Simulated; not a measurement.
**BaH₂ and a variant**

Base: a COD entry, ions relaxed with PBE at fixed cell.

```xyz
12
Lattice="6.7920 0.0000 0.0000 0.0000 4.1680 0.0000 0.0000 0.0000 7.8580" Properties=species:S:1:pos:R:3 pbc="T T T"
Ba    1.7699    1.0420    6.9793
Ba    1.6261    3.1260    3.0503
Ba    5.1659    1.0420    4.8077
Ba    5.0221    3.1260    0.8787
H     0.1898    1.0420    1.4238
H     3.2062    3.1260    5.3528
H     3.5858    1.0420    2.5052
H     6.6022    3.1260    6.4342
H     4.3873    1.0420    7.2936
H     5.8007    3.1260    3.3646
H     0.9913    1.0420    4.4934
H     2.4047    3.1260    0.5644
```

Atom numbers follow the list; atoms alike are taken as one site, whose name carries the number of the first.

All values are calculated (DFT, PBE, plane waves and PAW, scalar-relativistic, 420 eV cutoff, Γ-centred 4×7×4 k-points, Fermi–Dirac smearing 0.02 eV), not measured.

**Question.** Variant: atom 4 (Ba) moved by 0.05 Å along (0.000, 0.000, 0.050) Å. What happens to the gradients (10²¹ V/m²)?

**Answer.** 

```json
{"site": "Ba1", "atoms": "1", "V_zz base": "5.16", "η base": "0.81", "V_zz variant": "5.06", "η variant": "0.80"}
{"site": "Ba2", "atoms": "2", "V_zz base": "5.16", "η base": "0.81", "V_zz variant": "5.43", "η variant": "0.79"}
{"site": "Ba3", "atoms": "3", "V_zz base": "5.16", "η base": "0.81", "V_zz variant": "5.07", "η variant": "0.80"}
{"site": "Ba4", "atoms": "4", "V_zz base": "5.16", "η base": "0.81", "V_zz variant": "5.89", "η variant": "0.98"}
{"site": "H5", "atoms": "5", "V_zz base": "-0.026", "η base": "0.38", "V_zz variant": "-0.028", "η variant": "0.37"}
{"site": "H6", "atoms": "6", "V_zz base": "-0.026", "η base": "0.38", "V_zz variant": "-0.026", "η variant": "0.38"}
{"site": "H7", "atoms": "7", "V_zz base": "-0.026", "η base": "0.38", "V_zz variant": "-0.029", "η variant": "0.43"}
{"site": "H8", "atoms": "8", "V_zz base": "-0.026", "η base": "0.38", "V_zz variant": "-0.032", "η variant": "0.42"}
{"site": "H9", "atoms": "9", "V_zz base": "0.056", "η base": "0.56", "V_zz variant": "0.062", "η variant": "0.14"}
{"site": "H10", "atoms": "10", "V_zz base": "0.056", "η base": "0.56", "V_zz variant": "0.068", "η variant": "0.36"}
{"site": "H11", "atoms": "11", "V_zz base": "0.056", "η base": "0.56", "V_zz variant": "0.056", "η variant": "0.56"}
{"site": "H12", "atoms": "12", "V_zz base": "0.056", "η base": "0.56", "V_zz variant": "0.060", "η variant": "0.63"}
```

The largest change of V_zz is on Ba4, from 5.16 to 5.89. In per cent, |V_zz| changes by -2 to +14 on Ba (all sites that start above 0.5). Where |V_zz| stays above 0.1, η moves most on Ba4, from 0.81 to 0.98. The number of symmetry-distinct sites goes from 3 to 12.

Without spin–orbit coupling (the program notes it for Ba) the gradients can shift by some per cent, and by up to a factor of two, as the program warns.
For the variant: The atoms aren't relaxed after the move (largest force 0.3 eV/Å).

Timing: of two timed runs behind this (inputs of 12 atoms), the shorter needed 72 s of wall time and the longer 2 min, on one thread of Arm Neoverse N1. Launch command: `dft run input.yaml --threads 1 --pin off --max-ram 2560MiB --backend cpu --events-out ev --progress --plain --runs-dir out`. The hosts were shared, and the program was a development build.
